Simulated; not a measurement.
**Two inputs for Al₅HO₈**

Cell: a computed structure from the Materials Project (it need not be an observed phase), taken as it stands.

Space group P6_3mc (No. 186); a = 5.5708, c = 8.7503 Å, γ = 120.00°.

| site | Wyckoff | site symmetry | x | y | z |
| --- | --- | --- | --- | --- | --- |
| Al1 | 6c | .m. | 0.1657 | 0.3314 | 0.3658 |
| Al7 | 2b | 3m. | 0.6667 | 0.3333 | 0.1584 |
| Al9 | 2b | 3m. | 0.3333 | 0.6667 | 0.0481 |
| H | 2a | 3m. | 0.0000 | 0.0000 | 0.0971 |
| O13 | 2a | 3m. | 0.0000 | 0.0000 | 0.9851 |
| O15 | 6c | .m. | 0.5144 | 0.0289 | 0.0011 |
| O21 | 6c | .m. | 0.8340 | 0.1660 | 0.2627 |
| O27 | 2b | 3m. | 0.3333 | 0.6667 | 0.2549 |

One atom of each set is listed.

Reference run. Method: Kohn–Sham DFT, PBE, plane waves and PAW, scalar-relativistic, 420 eV cutoff, Γ-centred 5×5×3 k-points, Fermi–Dirac smearing 0.02 eV.

Q: The input is changed as follows: `scf.convergence.dr2_threshold`: not typed → 1e-06; `crystal.symmetry`: not typed → {detect: false}. What happens to V_zz (10²¹ V/m²) and η?

A: 

```csv
site,V_zz reference,η reference,V_zz changed,η changed
Al1,1.38,0.74,1.38,0.74
Al7,0.56,0.00,0.56,0.00
Al9,1.79,0.00,1.79,0.00
H,3.61,0.00,3.61,0.00
O13,10.18,0.00,10.18,0.00
O15,3.01,0.07,3.01,0.07
O21,-4.63,0.53,-4.63,0.53
O27,2.47,0.00,2.47,0.00
```

All printed values agree. SCF iterations: 7 and 6. New warnings: force scf threshold loose, stress scf threshold loose.

On the reference run: At this cell the PBE pressure is 8 GPa, so with PBE the cell would grow if it were relaxed. The entry's cell may itself be off. The largest force is 0.3 eV/Å, so the atoms aren't at the calculated equilibrium and relaxing them would move these values.

Of two timed runs behind this (inputs of 28 atoms), the shorter needed 27 s of wall time and the longer 91 s, on one thread of Intel Xeon Platinum 8259CL (Skylake/Cascade Lake). Launch command: `dft run input.yaml --threads 1 --pin off --max-ram 2560MiB --backend cpu --events-out ev --progress --plain --runs-dir out`. The hosts were shared, so the times are rough. The program was a development build.
